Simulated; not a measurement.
LuN:

```xyz
2
Lattice="0.0000 2.3830 2.3830 2.3830 0.0000 2.3830 2.3830 2.3830 0.0000" Properties=species:S:1:pos:R:3 pbc="T T T"
Lu    0.0000    0.0000    0.0000
N     2.3830    2.3830    2.3830
```

Base run:

- Program: an electronic-structure code
- Functional: HSE06
- Potentials or basis: all-electron PAW datasets made for the crystal
- Cutoff: 400 eV (chosen from the basis error)
- k mesh: 8 × 8 × 8
- Occupations: fermi-dirac, width 0.05 eV
- Spin: no spin polarisation

Its results: band gap on the k mesh 0.91 eV, indirect (least direct gap 1.65 eV); pressure -0.9 GPa.

Problem. The run is repeated on the same cell with these changes: functional from HSE06 to PBE0. What comes out?

Solution. Band gap on the k mesh 1.55 eV, indirect (least direct gap 2.29 eV); pressure -0.8 GPa.

Caveats: spin-orbit coupling is left out, which moves the levels of the heavy elements.

A k mesh can miss the band edges.
